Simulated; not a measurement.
The cell is COD entry 5910066, as deposited and not checked against the literature; nothing was relaxed. It is an old determination, and later ones may differ.

Input and log of a run on CaSn3: DFT, PBE, all-electron LAPW, scalar-relativistic.

```yaml
crystal:
  lattice:
    - [4.732, 0.0, 0.0]
    - [0.0, 4.732, 0.0]
    - [0.0, 0.0, 4.732]
  atoms:
    - { symbol: Ca, position: [0.0, 0.0, 0.0] }
    - { symbol: Sn, position: [0.0, 0.5, 0.5] }
    - { symbol: Sn, position: [0.5, 0.0, 0.5] }
    - { symbol: Sn, position: [0.5, 0.5, 0.0] }
kpoints:
  mp_grid: { grid: [9, 9, 9] }
  band_path:
    path:
      - [0.0, 0.0, 0.0]
      - [0.0, 0.5, 0.0]
      - [0.5, 0.5, 0.0]
      - [0.0, 0.0, 0.0]
      - [0.5, 0.5, 0.5]
      - [0.0, 0.5, 0.0]
      - [0.5, 0.5, 0.5]
      - [0.5, 0.5, 0.0]
    npoints: 8
scf:
  occupations: { method: fermi_dirac, width: 0.08 }
hamiltonian:
  xc: pbe
  pseudopotentials: { kind: all_electron, lapw: { basis_error: 0.001 } }
output:
  forces: true
  stress: true
  eigenvalues: true
  fatbands: true
  populations: true
  dos: { projected: true, de: 0.2, e_range: [-14, 8] }
```

What the program printed:

```
Ca: projections on atomic orbitals take those of the free atom 1s2 2s2 2p6 3s2 3p6 4s2, of charge +0.00 (hamiltonian.pseudopotentials.projection_atoms)
Sn: projections on atomic orbitals take those of the free atom 1s2 2s2 2p6 3s2 3p6 3d10 4s2 4p6 4d10 5s2 5p2, of charge +0.00 (hamiltonian.pseudopotentials.projection_atoms)
LAPW: plane waves up to 6.526 Å⁻¹, error target 1.0e-3 eV per atom; small_component_spin mean_spin; Ca in spheres of 1.673 Å, 10 of its electrons in bands, Dirac shells []; Sn in spheres of 1.673 Å, 22 of its electrons in bands, Dirac shells []
Engine: dft
Pseudopotentials: kind: all_electron
Pseudopotential: Ca, LAPW, valence charge 10, Koelling and Harmon's equation, gaussian nucleus
Pseudopotential: Sn, LAPW, valence charge 22, Koelling and Harmon's equation, gaussian nucleus
Functional definition: PBE
  parameter kappa = 0.804
  parameter beta = 0.06672455060314922
  exchange = pbe_x(kappa = kappa, mu = beta*pi^2/3)
  correlation = pbe_c(beta = beta)
Crystal: 4 atoms, lattice volume = 105.958 Å³
Basis set: ecut = 162.2839115685911 eV, 485 PW (Γ), exchange–correlation at level 2
Bands: 46, of which v1, the nominal top of the filled ones, is band 38 counted from 1 (37 counted from 0)
Symmetry: 48 space group operations
Space group: Pm-3m (ITA 221), of the structure as read, at distance tolerance 4.7e-5 Å
k-points: 35 of 729
Non-local potential: Ca, projectors of the file, none
Non-local potential: Sn, projectors of the file, none
Initial density: superposition of atomic densities (chi_scale 0.1, normalization cell, long waves kept (reshape's long-wave potential 0.00 eV rms))
Initial wavefunctions: plane waves of lowest kinetic energy (no species holds an atomic orbital)
Functional: x = pbe(κ = 0.804, μ = 0.2195149727645171), c = pbe(β = 0.06672455060314922)
iter 1 solved again at ethr=2.34e-4 eV; its pass at ethr=1.00e-1 eV (dr2=1.78e-1 eV) is discarded
SCF iter   1: F=—  HF=-522784.474449 eV  |F-HF|=—  |Δ(HF+E_count)|=         —  Δρ=7.52e-3  dr2=1.78e-1  ethr=2.34e-4  ⟨swp⟩=2.9  Hψ=10612  notcnv=0
preconditioner: auto → Kerker (q_TF=auto, 2.581 Å⁻¹)  [metal: Δε(μ)=0.030 eV  Ē_g=19.097 eV  σ=0.080 eV  W_gap=0.09  n_scr=26 (ndim 8)  ℏωp=25.5 eV  f_vac=0.000  D(μ)=1.51/eV (n_scr^D=6)]
SCF iter   2: F=—  HF=-522784.345153 eV  |F-HF|=—  |Δ(HF+E_count)|=   1.29e-1  Δρ=4.48e-3  dr2=4.19e-2  ethr=2.34e-4  ⟨swp⟩=2.2  Hψ=5249  notcnv=0
SCF iter   3: F=—  HF=-522784.338067 eV  |F-HF|=—  |Δ(HF+E_count)|=   7.09e-3  Δρ=3.13e-3  dr2=2.06e-2  ethr=5.51e-5  ⟨swp⟩=2.0  Hψ=4997  notcnv=0
SCF iter   4: F=—  HF=-522784.336760 eV  |F-HF|=—  |Δ(HF+E_count)|=         —  Δρ=1.37e-3  dr2=4.20e-3  ethr=2.71e-5  ⟨swp⟩=2.0  Hψ=4997  notcnv=0
the basis was enlarged: its passes take 206.8 KiB over the memory plan, 1 of 1 planned eigensolver slots
SCF iter   5: F=—  HF=-522784.336192 eV  |F-HF|=—  |Δ(HF+E_count)|=   5.69e-4  Δρ=4.58e-4  dr2=5.15e-4  ethr=5.52e-6  ⟨swp⟩=2.0  Hψ=4997  notcnv=0
iter 6 solved again at ethr=5.66e-8 eV; its pass at ethr=6.78e-7 eV (dr2=4.30e-5 eV) is discarded
SCF iter   6: F=—  HF=-522784.335994 eV  |F-HF|=—  |Δ(HF+E_count)|=   1.98e-4  Δρ=1.73e-4  dr2=4.30e-5  ethr=5.66e-8  ⟨swp⟩=2.0  Hψ=8314  notcnv=0
SCF iter   7: F=—  HF=-522784.335991 eV  |F-HF|=—  |Δ(HF+E_count)|=   2.85e-6  Δρ=7.75e-5  dr2=1.18e-5  ethr=5.65e-8  ⟨swp⟩=2.6  Hψ=5025  notcnv=0
SCF iter   8: F=—  HF=-522784.335993 eV  |F-HF|=—  |Δ(HF+E_count)|=   1.64e-6  Δρ=3.08e-5  dr2=3.84e-6  ethr=1.55e-8  ⟨swp⟩=2.5  Hψ=5019  notcnv=0
SCF iter   9: F=—  HF=-522784.335991 eV  |F-HF|=—  |Δ(HF+E_count)|=   1.40e-6  Δρ=1.35e-5  dr2=7.26e-7  ethr=5.06e-9  ⟨swp⟩=2.0  Hψ=4996  notcnv=0
SCF iter  10: F=—  HF=-522784.335991 eV  |F-HF|=—  |Δ(HF+E_count)|=   1.59e-7  Δρ=6.19e-6  dr2=1.36e-7  ethr=9.56e-10  ⟨swp⟩=2.0  Hψ=4996  notcnv=0
SCF iter  11: F=-522784.335991 eV  HF=-522784.335991 eV  |F-HF|=2.91e-10  |Δ(HF+E_count)|=   3.88e-8  Δρ=6.98e-7  dr2=7.61e-10  ethr=1.79e-10  ⟨swp⟩=2.5  Hψ=5019  notcnv=0
SCF 1 converged in 11 iterations: F = -522784.335991 eV  dr2 = 7.61e-10
NSCF: frozen V_eff on 57 k-points
SCF converged after 11 iterations
Free energy (F): -522784.335991 eV
Harris-Foulkes:  -522784.335991 eV  (|F-HF|=2.91e-10)
Internal energy: -522784.305280 eV  (E = F + TS)
E sigma→0 (E₀):  -522784.320635 eV
Entropy (-TS):   -0.030711 eV (-7.678 meV/atom)
Fermi energy:    12.977684 eV
--- Per-component energies (eV) ---
  E_band       = -2238.439521
  E_kinetic    = 549012.213229
  E_xc         = -14479.084008
  E_electrostatic = -1057317.434500  (all electrons and nuclei)
  E_smearing   = -0.030711  (= −TS)
  E_closure    = 0.000000  (closes the sum)
  E_atoms      = -522769.391625  (free atoms, spherical and without spin; not in F)
  Σ components = -522784.335991   (vs F -522784.335991, Δ=0.00e0)
  Basis errors (estimates in eV, not in F): energy 2.0e-4 per atom: plane waves 1.5e-4 (7.8e-5 summed), levels above the bands 2.7e-24, relativity 1.8e-8, radial functions 4.8e-5, core shells 1.5e-8; eigenvalues (radial functions only) 9.5e-7; not estimated: angular momenta, meshes, grids; target (lapw.basis_error) 1.0e-3; muffin-tin radii Ca 1.673 Å, Sn 1.673 Å
--- Forces (eV/Å), atoms counted from 1 ---
  atom   1  Ca    -0.00000000    -0.00000000    -0.00000000
  atom   2  Sn     0.00000000     0.00000000     0.00000000
  atom   3  Sn     0.00000000    -0.00000000    -0.00000000
  atom   4  Sn    -0.00000000     0.00000000     0.00000000
  max |Σ_I F_I| component: 6.49e-31 eV/Å
--- Stress (GPa, compression-positive) ---
        1.308485       0.000000       0.000000
        0.000000       1.308485       0.000000
        0.000000       0.000000       1.308485
  P = ⅓ Tr σ = 1.3085 GPa (13.085 kbar)
--- Band table (eV; the first three rows and the last of 35) ---
  k-point 0: bands = ["-116.3792", "-116.3790", "-116.3790", "-72.1870", "-72.1870", "-72.1870", "-72.1496", "-72.1496", "-72.1496", "-72.1495", "-72.1495", "-72.1495", "-28.1835", "-9.2320", "-9.2320", "-9.2320", "-8.5198", "-8.5198", "-8.5198", "-8.5122", "-8.4133", "-8.4133", "-8.3714", "-8.3714", "-8.3714", "-8.3598", "-8.3598", "-8.2732", "-8.2732", "-8.2732", "-8.2715", "2.5347", "8.0580", "8.0580", "10.1579", "10.1579", "10.1579", "14.6648", "15.1515", "15.1515", "15.1515", "15.6173", "15.6173", "15.6173", "15.9268", "15.9268"]
  k-point 1: bands = ["-116.3792", "-116.3790", "-116.3790", "-72.1870", "-72.1870", "-72.1870", "-72.1496", "-72.1496", "-72.1496", "-72.1495", "-72.1495", "-72.1495", "-28.1835", "-9.2360", "-9.2344", "-9.2344", "-8.5188", "-8.5124", "-8.5124", "-8.5067", "-8.4123", "-8.4094", "-8.3723", "-8.3691", "-8.3691", "-8.3630", "-8.3597", "-8.2806", "-8.2806", "-8.2750", "-8.2732", "2.6180", "7.5485", "8.1080", "10.2194", "10.2194", "10.6195", "14.2887", "14.5528", "14.5528", "14.9461", "15.6365", "15.9480", "16.2891", "16.2891", "16.8278"]
  k-point 2: bands = ["-116.3791", "-116.3790", "-116.3790", "-72.1870", "-72.1870", "-72.1870", "-72.1497", "-72.1496", "-72.1496", "-72.1495", "-72.1495", "-72.1495", "-28.1833", "-9.2460", "-9.2404", "-9.2404", "-8.5163", "-8.4914", "-8.4911", "-8.4911", "-8.4096", "-8.3983", "-8.3748", "-8.3723", "-8.3635", "-8.3635", "-8.3595", "-8.3020", "-8.3020", "-8.2849", "-8.2731", "2.8638", "6.6172", "8.2468", "10.3925", "10.3925", "11.4291", "13.2732", "13.8576", "13.8576", "15.6834", "15.6869", "15.7950", "16.7757", "16.8271", "16.8271"]
  k-point 34: bands = ["-116.3791", "-116.3790", "-116.3790", "-72.1888", "-72.1861", "-72.1861", "-72.1505", "-72.1505", "-72.1505", "-72.1487", "-72.1487", "-72.1487", "-28.1824", "-9.2464", "-9.2438", "-9.2438", "-8.4664", "-8.4615", "-8.4615", "-8.4399", "-8.4399", "-8.4365", "-8.4353", "-8.3738", "-8.3696", "-8.3696", "-8.3511", "-8.3511", "-8.2844", "-8.2844", "-8.2797", "5.8169", "6.1197", "6.1197", "8.5154", "9.6340", "9.6374", "9.6374", "14.3806", "16.5932", "16.5932", "16.9758", "16.9758", "17.1190", "18.6389", "18.6389"]
--- Löwdin populations: 4 sites ---
  site symbol       q [e]
     0     Ca     18.3328
     1     Sn     50.4205
     2     Sn     50.4205
     3     Sn     50.4205
  spilling = 0.002387 (of n_electrons = 170.000000)
```

Run time: the run behind this (4 atoms in its input) took 51 s of wall time on one thread (processor not recorded). The program was a development build.
